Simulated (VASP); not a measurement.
A run of VASP 6.6.1 is set up as follows.

Contents of INCAR:

```
SYSTEM = Ca3SnO
  PREC = Accurate
  ENCUT = 600
  EDIFF = 1E-7
  ISMEAR = 0
  SIGMA = 0.03
  LREAL = .False.
  LASPH = .True.
  NELM = 80
  ALGO = Normal
  ISIF = 3
  LWAVE = .False.
  LCHARG = .False.
  GGA = PS
  IBRION = 2
  NSW = 90
  EDIFFG = -0.005
```

Contents of KPOINTS:

```
regular mesh
0
Gamma
  8 8 8
  0 0 0
```

POSCAR

```
Ca3SnO                                  
1.0
    4.7798474787     -0.0000000000      0.0000000000
    0.0000000000      4.7798474787     -0.0000000000
   -0.0000000000      0.0000000000      4.7798474787
  Ca              Sn              O             
     3     1     1
Direct
     0.0000000000000000    0.5000000000000000    0.5000000000000000
     0.5000000000000000    0.0000000000000000    0.5000000000000000
     0.5000000000000000    0.5000000000000000    0.0000000000000000
     0.0000000000000000    0.0000000000000000    0.0000000000000000
     0.5000000000000000    0.5000000000000000    0.5000000000000000
```

Potentials or basis: VASP PAW PBE potentials, release 64 (Ca_sv, Sn_d, O).

Launch:

```console
$ cat potpaw_PBE.64/Ca_sv/POTCAR potpaw_PBE.64/Sn_d/POTCAR potpaw_PBE.64/O/POTCAR > POTCAR
$ mpirun -np 1 vasp_std > vasp.out
```

(1) What does it give for the band gap on the k mesh?

Results:

(1) none (metal or under the smearing width).

Caveat: the relaxation stopped at its first step, so nothing moved.

Timing: the PBEsol cell relaxation behind this (5 atoms in its input) needed 71 s of wall time on one MPI rank of Intel Xeon 6975P-C (Granite Rapids). The host was shared, so the time is rough.
